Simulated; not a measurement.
# ZrO2: the cost of one run

Program: an electronic-structure code. Level of theory: DFT PBEsol, scalar-relativistic, plane waves, PAW. These are calculated values, not measurements.

3 further runs of the same task are left out: 3 set aside as unsound or not needed. Runs told in other sessions of the task aren't counted.

## Step 1: Starting point

It takes space group I4_1/amd (No. 141, tetragonal). The conventional cell has a = 3.999 Å, b = 3.999 Å, c = 10.651 Å, α = 90.00°, β = 90.00°, γ = 90.00°. Zr (site symmetry -4m2) has 6 O at 2.07 to 2.14 Å in its first shell of neighbours. O (site symmetry 2mm) is surrounded by 3 Zr at 2.07 to 2.14 Å.

Structure file:

```xyz
6
Lattice="-1.9993 1.9993 5.3257 1.9993 -1.9993 5.3257 1.9993 1.9993 -5.3257" Properties=species:S:1:pos:R:3 pbc="T T T"
Zr    0.0000    0.0000    0.0000
Zr    0.0000    1.9993    2.6629
O     0.0000    0.0000    8.5066
O     0.0000    0.0000    2.1448
O     0.0000    1.9993    4.8077
O     0.0000    1.9993    0.5180
```

It goes back to an entry of the Materials Project, which need not be the stable form.

This cell was relaxed beforehand with the same method: volume 14.19 Å³/atom, gap on the mesh 3.90 eV.

## Step 2: Plan of the line

The energy is mapped over a normal mode and a strain (zone-centre modes of the cell shown) (x along [1 0 0], y along [0 1 0], z along [0 0 1] of the conventional cell).

The axes are (1) amplitude of mode 12 (454 cm⁻¹), largest displacement in the unstrained cell: 9 values from −0.127 Å; (2) strain +e along z and -e/2 along x and y: 7 values from −7.00 %.

Nothing else is relaxed (the pattern is fixed in fractional coordinates). Energies count from the relaxed high-symmetry cell. Points are written as (first, second).

The modes come from a phonon run on the reference cell, made beforehand.

Displacement patterns for an amplitude of 1 (Å):

```
atom      x1     y1     z1
 Zr1  -0.140  0.000  0.000
 Zr2  -0.140  0.000  0.000
  O3   1.000  0.000  0.000
  O4  -0.201  0.000  0.000
  O5   1.000  0.000  0.000
  O6  -0.201  0.000  0.000
```

## Step 3: Grid point (−0.127 Å, −7.00 %)

input.yaml

```yaml
crystal:
  lattice:
    - [-2.0692819093, 2.0692819093, 4.9529108669]
    - [2.0692819093, -2.0692819093, 4.9529108669]
    - [2.0692819093, 2.0692819093, -4.9529108669]
  atoms:
    - { symbol: Zr, position: [0.0, 0.0044527559, 0.0044527559] }
    - { symbol: Zr, position: [0.75, 0.2544527559, 0.5044527559] }
    - { symbol: O, position: [0.7986360274, 0.7668750094, -0.031761018] }
    - { symbol: O, position: [0.2013639726, 0.2077362943, 0.0063723217] }
    - { symbol: O, position: [0.9513639726, 0.4196029546, 0.468238982] }
    - { symbol: O, position: [0.5486360274, 0.0550083491, 0.5063723217] }
basis:
  ecutwfc: 520.0
kpoints:
  mp_grid: { grid: [8, 8, 8] }
hamiltonian:
  xc: pbesol
  pseudopotentials: { kind: paw, paw: { folder: soft_1 } }
scf:
  occupations: { method: gaussian, width: 0.05 }
output:
  forces: true
  stress: true
  eigenvalues: true
```

Started as:

```console
dft run input.yaml --threads 2 --pin off --max-ram 4096MiB --backend cpu --events-out ev --progress --plain --runs-dir out
```

What time and memory should one allow on 2 threads of Arm Neoverse N1, shared host?

About 27 s, with a peak of 0.53 GiB.
